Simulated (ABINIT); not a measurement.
Crystal: CsMg3.

```
CELL_PARAMETERS angstrom
3.75260 0.00000 0.00000
0.00000 4.90076 0.00000
0.00000 0.00000 8.43452
ATOMIC_POSITIONS crystal
Cs 0.50000 0.00000 0.13759
Mg 0.50000 0.50000 0.74904
Mg 0.00000 0.50000 0.44918
Mg 0.00000 0.00000 0.66419
```

The cell comes from a database or a generator and needn't be the stable form of this composition.

```yaml
Program: ABINIT 10.8.3 (patched build)
Task: single point
Functional: PBE
Potentials_or_basis: JTH PAW PBE v2.0
Cutoff: 544 eV
k_mesh: 7 × 6 × 3
Occupations: fermi-dirac, width 0.05 eV
Spin: no spin polarisation
```

On this cell: pressure -0.1 GPa; largest force 0.083 eV/Å; band gap on the k mesh none (metal or under the smearing width).

The same run follows on a disturbed copy (atoms moved at random, drawn with an rms of 0.05 Å):

```
Cs Mg
1.0
     3.75260    0.00000    0.00000
     0.00000    4.90076    0.00000
     0.00000    0.00000    8.43452
Cs Mg
1 3
Direct
  0.49361 0.00577 0.13642
  0.50258 0.49906 0.74613
  0.00279 0.49678 0.45057
  0.00585 0.00411 0.66298
```

What does the disturbed cell give?

The energy (extrapolated to zero smearing) moves by +0.7 meV/atom; pressure -0.1 GPa; largest force 0.151 eV/Å; band gap on the k mesh none (metal or under the smearing width).

Forces on the atoms (eV/Å):
```
Cs   0.010 -0.029  0.003
Mg   0.017  0.061 -0.017
Mg  -0.011  0.087 -0.077
Mg  -0.016 -0.120  0.090
```

Stress tensor (GPa, compression positive):
```
-0.58  0.00 -0.02
 0.00  0.44 -0.03
-0.02 -0.03 -0.06
```

Cost: of two timed runs behind this (PBE single point; inputs of 4 atoms), the shorter took 1.8 min of wall time and the longer 3.5 min, on one thread of Arm Neoverse V2. Launch command: `abinit run.abi > log 2>&1`. The hosts were shared with other jobs.
